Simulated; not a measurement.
**TaS2: stress in a strained cell**

Aim: deform TaS2 (zz strain of +2 %) and compute stress, forces and field gradients with LAPW, PAW and all-electron datasets made for the crystal.

Program: an electronic-structure code. Level of theory: DFT PBEsol, scalar-relativistic. These are calculated values, not measurements.

### Step 1. The system as given

Symmetry: P6_3/mmc, No. 194, hexagonal system. The conventional cell has a = 3.314 Å, b = 3.314 Å, c = 12.097 Å, α = 90.00°, β = 90.00°, γ = 120.00°. Around Ta (site symmetry -6m2) lie 6 S at 2.47 Å. S (site symmetry 3m) has 3 Ta at 2.47 Å as nearest neighbours.

Coordinates:

```
CELL_PARAMETERS angstrom
3.31400 0.00000 0.00000
-1.65700 2.87001 0.00000
0.00000 0.00000 12.09700
ATOMIC_POSITIONS crystal
Ta 0.00000 0.00000 0.25000
Ta 0.00000 0.00000 0.75000
S 0.33333 0.66667 0.12120
S 0.66667 0.33333 0.62120
S 0.33333 0.66667 0.37880
S 0.66667 0.33333 0.87880
```

Atoms are numbered in the order of the input: Ta1, Ta2, S3, S4, S5, S6.

### Step 2. After the deformation

Space group P6_3/mmc before, P6_3/mmc after.

### Step 3. LAPW, all electrons

Contents of input.yaml:

```yaml
crystal:
  lattice:
    - [3.3140007846, 0.0, 0.0]
    - [-1.6570003923, 2.8700088676, 0.0]
    - [0.0, 0.0, 12.33894]
  atoms:
    - { symbol: Ta, position: [0.0, 0.0, 0.25] }
    - { symbol: Ta, position: [0.0, 0.0, 0.75] }
    - { symbol: S, position: [0.3333333333, 0.6666666667, 0.1212] }
    - { symbol: S, position: [0.6666666667, 0.3333333333, 0.6212] }
    - { symbol: S, position: [0.3333333333, 0.6666666667, 0.3788] }
    - { symbol: S, position: [0.6666666667, 0.3333333333, 0.8788] }
kpoints:
  mp_grid: { grid: [7, 7, 2] }
  band_path:
    path:
      - [0.0, 0.0, 0.0]
      - [0.5, 0.0, 0.0]
      - [0.3333333333, 0.3333333333, 0.0]
      - [0.0, 0.0, 0.0]
      - [0.0, 0.0, 0.5]
      - [0.5, 0.0, 0.5]
      - [0.3333333333, 0.3333333333, 0.5]
      - [0.0, 0.0, 0.5]
      - [0.5, 0.0, 0.5]
    npoints: 5
scf:
  occupations: { method: fermi_dirac, width: 0.01 }
hamiltonian:
  xc: pbesol
  pseudopotentials: { kind: all_electron, lapw: { basis_error: 0.0005 } }
output:
  forces: true
  stress: true
  eigenvalues: true
```

Started as:

```
> dft run input.yaml --threads 2 --pin off --max-ram 8192MiB --backend cpu --events-out ev --progress --plain --runs-dir out
```

Output, cut to the lines that bear on the results:

```text
LAPW: plane waves up to 8.691 Å⁻¹, error target 5.0e-4 eV per atom; small_component_spin mean_spin; S in spheres of 1.066 Å, 14 of its electrons in bands, Dirac shells []; Ta in spheres of 1.421 Å, 43 of its electrons in bands, Dirac shells []
[...]
Pseudopotentials: kind: all_electron
Pseudopotential: Ta, LAPW, valence charge 43, Koelling and Harmon's equation, gaussian nucleus
Pseudopotential: S, LAPW, valence charge 14, Koelling and Harmon's equation, gaussian nucleus
Functional definition: PBEsol
[...]
Crystal: 6 atoms, lattice volume = 117.358 Å³
Basis set: ecut = 287.81377198908206 eV, 1313 PW (Γ), exchange–correlation at level 2
Bands: 86, of which v1, the nominal top of the filled ones, is band 71 counted from 1 (70 counted from 0)
Symmetry: 24 space group operations
Space group: P63/mmc (ITA 194), of the structure as read, at distance tolerance 4.9e-5 Å
k-points: 16 of 98
[...]
SCF iter   1: F=—  HF=-892276.561705 eV  |F-HF|=—  |Δ(HF+E_count)|=         —  Δρ=4.04e-2  dr2=2.41e0  ethr=1.70e-3  ⟨swp⟩=2.0  Hψ=8831  notcnv=0
[...]
the basis was enlarged: its passes take 8.1 MiB over the memory plan, 2 of 2 planned eigensolver slots
[...]
SCF iter   9: F=-892275.475632 eV  HF=-892275.475632 eV  |F-HF|=7.21e-8  |Δ(HF+E_count)|=   5.14e-7  Δρ=9.89e-6  dr2=5.97e-8  ethr=8.32e-10  ⟨swp⟩=2.0  Hψ=3888  notcnv=0
[...]
NSCF: frozen V_eff on 41 k-points
SCF converged after 9 iterations
Free energy (F): -892275.475632 eV
[...]
E sigma→0 (E₀):  -892275.474728 eV
Entropy (-TS):   -0.001809 eV (-0.301 meV/atom)
Fermi energy:    11.801136 eV
[...]
--- Forces (eV/Å), atoms counted from 1 ---
  atom   1  Ta    -0.00000000    -0.00000000     0.00000000
  atom   2  Ta     0.00000000     0.00000000     0.00000000
  atom   3  S     -0.00000000     0.00000000     0.65401436
  atom   4  S      0.00000000    -0.00000000     0.65401436
  atom   5  S     -0.00000000     0.00000000    -0.65401436
  atom   6  S     -0.00000000    -0.00000000    -0.65401436
[...]
--- Stress (GPa, compression-positive) ---
       -3.227131      -0.000000       0.000000
        0.000000      -3.227131       0.000000
        0.000000       0.000000      -5.679465
  P = ⅓ Tr σ = -4.0446 GPa (-40.446 kbar)
--- Band table (eV; the first three rows and the last of 16) ---
[...]
```

Wall time 27 s (2 threads of Intel Xeon 6975P-C (Granite Rapids), shared host); peak memory 0.68 GiB.

In short: pressure -4.04 GPa; no gap; largest force 0.654 eV/Å.

### Step 4. PAW with frozen cores

Edit input.yaml of step 3 so:

```diff
@@ -14,14 +14,2 @@
   mp_grid: { grid: [7, 7, 2] }
-  band_path:
-    path:
-      - [0.0, 0.0, 0.0]
-      - [0.5, 0.0, 0.0]
-      - [0.3333333333, 0.3333333333, 0.0]
-      - [0.0, 0.0, 0.0]
-      - [0.0, 0.0, 0.5]
-      - [0.5, 0.0, 0.5]
-      - [0.3333333333, 0.3333333333, 0.5]
-      - [0.0, 0.0, 0.5]
-      - [0.5, 0.0, 0.5]
-    npoints: 5
 scf:
@@ -30,3 +18,3 @@
   xc: pbesol
-  pseudopotentials: { kind: all_electron, lapw: { basis_error: 0.0005 } }
+  pseudopotentials: { kind: paw }
 output:
@@ -35 +23,2 @@
   eigenvalues: true
+  efg: { contact_densities: true }
```

Started as:

```
> dft run input.yaml --threads 2 --pin off --max-ram 8192MiB --backend cpu --events-out ev --progress --plain --runs-dir out
```

Output:

```text
Ta: output.efg is read without spin–orbit coupling, which moves field gradients at and beside such atoms by some per cent and up to a factor of two; PAW files take it under magnetization.noncollinear and magnetization.spin_orbit
Engine: dft
Pseudopotentials: kind: paw
Pseudopotential: Ta, paw, valence charge 13, recommended cutoff 420 eV (normal)
Pseudopotential: S, paw, valence charge 6, recommended cutoff 420 eV (normal)
[... 1 set-up line as earlier in the session ...]
  exchange = pbesol_x
  correlation = pbesol_c
Crystal: 6 atoms, lattice volume = 117.358 Å³
Basis set: ecut = 420 eV, 2357 PW (Γ), exchange–correlation on 48×48×180 points (8 copies of the dense FFT grid, shifted against one another)
Bands: 31, of which v1, the nominal top of the filled ones, is band 25 counted from 1 (24 counted from 0)
[... 2 set-up lines as earlier in the session ...]
k-points: 16 of 98
Non-local potential: Ta, projectors of the file, l = 0: 3, l = 1: 2, l = 2: 2, l = 3: 1
Non-local potential: S, projectors of the file, l = 0: 2, l = 1: 2, l = 2: 2
PAW form: soft (Blöchl's): semilocal exchange-correlation on the pseudo side does not see the compensation charge
PAW frozen core: Ta, regenerated for the run's functional, and the local potential with it (the file was generated under x = pbe(κ = 0.804, μ = 0.2195149727645171), c = pbe(β = 0.06672455060314922))
PAW frozen core: S, regenerated for the run's functional, and the local potential with it (the file was generated under x = pbe(κ = 0.804, μ = 0.2195149727645171), c = pbe(β = 0.06672455060314922))
PAW one-centre angular grid: Ta, 590 points (default); XC on 64 Gauss nodes
PAW one-centre angular grid: S, 110 points (default); XC on 64 Gauss nodes
Initial density: superposition of atomic densities (neutral atoms: chi_scale 0, normalization atom), corrected by the library's trained network
Initial wavefunctions: pseudopotential atomic-orbital guess
Functional: x = pbesol(κ = 0.804, μ = 0.12345679012345678), c = pbesol(β = 0.046)
SCF iter   1: F=—  HF=-23159.238916 eV  |F-HF|=—  |Δ(HF+E_count)|=         —  Δρ=6.15e-3  dr2=7.50e-2  ethr=1.77e-3  ⟨swp⟩=6.1  Hψ=2264  notcnv=0
preconditioner: auto → LDOS  [insulator: Δε(μ)=0.048 eV  Ē_g=8.061 eV  σ=0.010 eV  W_gap=0.56  n_scr=26 (ndim 8)  ℏωp=20.0 eV  f_vac=0.011  D(μ)=5.80/eV (n_scr^D=64)  ε∞_Penn≈7.1  β→1.0]
SCF iter   2: F=—  HF=-23159.234154 eV  |F-HF|=—  |Δ(HF+E_count)|=   4.76e-3  Δρ=2.11e-3  dr2=3.79e-3  ethr=1.50e-4  ⟨swp⟩=2.4  Hψ=871  notcnv=0  defer=20
SCF iter   3: F=—  HF=-23159.233748 eV  |F-HF|=—  |Δ(HF+E_count)|=   4.06e-4  Δρ=9.70e-4  dr2=3.48e-3  ethr=7.57e-6  ⟨swp⟩=2.4  Hψ=845  notcnv=0  defer=4
automatic band count: iteration 3 solves 30 bands in place of 31: the levels show a gap, and the empty bands left out lie too high to hold charge; the band table lists the bands solved (type scf.n_extra_bands for more)
SCF iter   4: F=—  HF=-23159.233186 eV  |F-HF|=—  |Δ(HF+E_count)|=   5.62e-4  Δρ=2.91e-4  dr2=1.35e-4  ethr=6.97e-6  ⟨swp⟩=2.2  Hψ=727  notcnv=0  defer=4
SCF iter   5: F=—  HF=-23159.233164 eV  |F-HF|=—  |Δ(HF+E_count)|=   2.20e-5  Δρ=1.09e-4  dr2=2.17e-5  ethr=2.71e-7  ⟨swp⟩=2.0  Hψ=737  notcnv=0  defer=4
SCF iter   6: F=—  HF=-23159.233151 eV  |F-HF|=—  |Δ(HF+E_count)|=   1.32e-5  Δρ=3.37e-5  dr2=8.55e-7  ethr=4.34e-8  ⟨swp⟩=2.0  Hψ=681  notcnv=0  defer=4
SCF iter   7: F=-23159.233151 eV  HF=-23159.233151 eV  |F-HF|=7.89e-9  |Δ(HF+E_count)|=   3.24e-7  Δρ=8.24e-6  dr2=5.48e-8  ethr=2.00e-10  ⟨swp⟩=6.6  Hψ=2154  notcnv=0
SCF 1 converged in 7 iterations: F = -23159.233151 eV  dr2 = 5.48e-8
SCF converged after 7 iterations
Free energy (F): -23159.233151 eV
Harris-Foulkes:  -23159.233151 eV  (|F-HF|=7.89e-9)
Internal energy: -23159.231337 eV  (E = F + TS)
E sigma→0 (E₀):  -23159.232244 eV
Entropy (-TS):   -0.001814 eV (-0.302 meV/atom)
Fermi energy:    9.324298 eV
--- Per-component energies (eV) ---
  E_band       = -392.010717
  E_kinetic    = 1156.876988
  E_local      = -2896.435414  (includes V_loc(G=0)·N_el)
  E_nonlocal   = 147.983307
  E_hartree    = 1103.324829
  E_xc         = -818.237060
  E_vxc        = -756.797738  (∫ρ·V_xc dr)
  E_paw        = -18881.479358  (= ΣΔE_a)
  E_vpaw       = -250.296893  (= ΣTr[D̂ρ^β])
  E_aug_tail   = 0.000297  (compensation charges beyond the density's cutoff)
  E_ewald      = -2971.940016
  E_core_change = 0.675090  (= ΣΔE_core)
  E_smearing   = -0.001814  (= −TS)
  E_closure    = -0.000000  (closes the sum)
  Σ components = -23159.233151   (vs F -23159.233151, Δ=0.00e0)
--- Forces (eV/Å), atoms counted from 1 ---
  atom   1  Ta     0.00000000    -0.00000000     0.00000000
  atom   2  Ta     0.00000000     0.00000000     0.00000000
  atom   3  S     -0.00000000    -0.00000000     0.65613335
  atom   4  S      0.00000000     0.00000000     0.65613335
  atom   5  S      0.00000000    -0.00000000    -0.65613335
  atom   6  S      0.00000000     0.00000000    -0.65613335
  max |Σ_I F_I| component: 9.25e-18 eV/Å
--- Stress (GPa, compression-positive) ---
       -3.274650       0.000000       0.000000
        0.000000      -3.274650       0.000000
        0.000000       0.000000      -5.707761
  P = ⅓ Tr σ = -4.0857 GPa (-40.857 kbar)
--- PAW observables at the nuclei: V_zz in 10²¹ V/m², potentials from the cell's mean, atoms counted from 1 ---
  atom   1  Ta V_zz =   -16.035618   η = 0.0000   by run symmetry: allowed
            electrostatic potential = -14487.764923 V   contact ρ = 8144146.221306 e/Å³
  atom   2  Ta V_zz =   -16.035618   η = 0.0000   by run symmetry: allowed
            electrostatic potential = -14487.764923 V   contact ρ = 8144146.221306 e/Å³
  atom   3  S  V_zz =    -2.939283   η = 0.0000   by run symmetry: allowed
            electrostatic potential = -1637.033727 V   contact ρ = 19702.815581 e/Å³
  atom   4  S  V_zz =    -2.939283   η = 0.0000   by run symmetry: allowed
            electrostatic potential = -1637.033727 V   contact ρ = 19702.815581 e/Å³
  atom   5  S  V_zz =    -2.939283   η = 0.0000   by run symmetry: allowed
            electrostatic potential = -1637.033727 V   contact ρ = 19702.815581 e/Å³
  atom   6  S  V_zz =    -2.939283   η = 0.0000   by run symmetry: allowed
            electrostatic potential = -1637.033727 V   contact ρ = 19702.815581 e/Å³
--- Band table (eV; the first three rows and the last of 16) ---
  k-point 0: bands = ["-58.5614", "-58.5614", "-25.0825", "-25.0825", "-24.9472", "-24.9472", "-24.9472", "-24.9472", "-4.7728", "-4.5179", "-3.3942", "-2.9381", "3.1530", "4.2812", "6.6967", "7.0475", "7.0475", "7.0828", "7.0828", "8.1550", "8.1550", "8.1884", "8.1884", "8.9846", "9.8179", "10.8821", "12.5252", "12.5252", "12.5807", "12.5807"]
  k-point 1: bands = ["-58.5614", "-58.5614", "-25.0825", "-25.0825", "-24.9472", "-24.9472", "-24.9472", "-24.9472", "-4.6621", "-4.6621", "-3.1532", "-3.1532", "3.6270", "3.6270", "7.0648", "7.0648", "7.0648", "7.0648", "7.7172", "7.7172", "8.1721", "8.1721", "8.1721", "8.1721", "10.5692", "10.5692", "12.5390", "12.5390", "12.5390", "12.5390"]
  k-point 2: bands = ["-58.5586", "-58.5586", "-25.0711", "-25.0711", "-25.0080", "-25.0080", "-24.9612", "-24.9612", "-4.4877", "-4.2366", "-3.2803", "-2.8630", "3.5076", "4.6193", "6.2236", "6.2945", "6.3221", "7.2810", "7.3394", "7.3564", "7.7061", "7.7884", "7.9675", "8.9711", "9.7014", "10.2065", "12.0693", "12.3832", "12.5385", "12.5985"]
  k-point 15: bands = ["-58.5453", "-58.5453", "-25.2034", "-25.2034", "-25.1156", "-25.1156", "-25.0164", "-25.0164", "-2.7132", "-2.7132", "-2.4962", "-2.4962", "4.3931", "4.3931", "4.4876", "4.4876", "5.6488", "5.6488", "6.0435", "6.0435", "6.5073", "6.5073", "7.6057", "7.6057", "9.7982", "9.7982", "12.1626", "12.1626", "13.2374", "13.2374"]
```

It took 1.9 s on 2 threads of Intel Xeon 6975P-C (Granite Rapids), shared host; peak memory 0.48 GiB.

This run gives: pressure -4.09 GPa; no gap; largest force 0.656 eV/Å; Vzz Ta1 -16.04 (η = 0.00), S3 -2.94 (η = 0.00) (10²¹ V/m²).

[end of part 1 of 2]
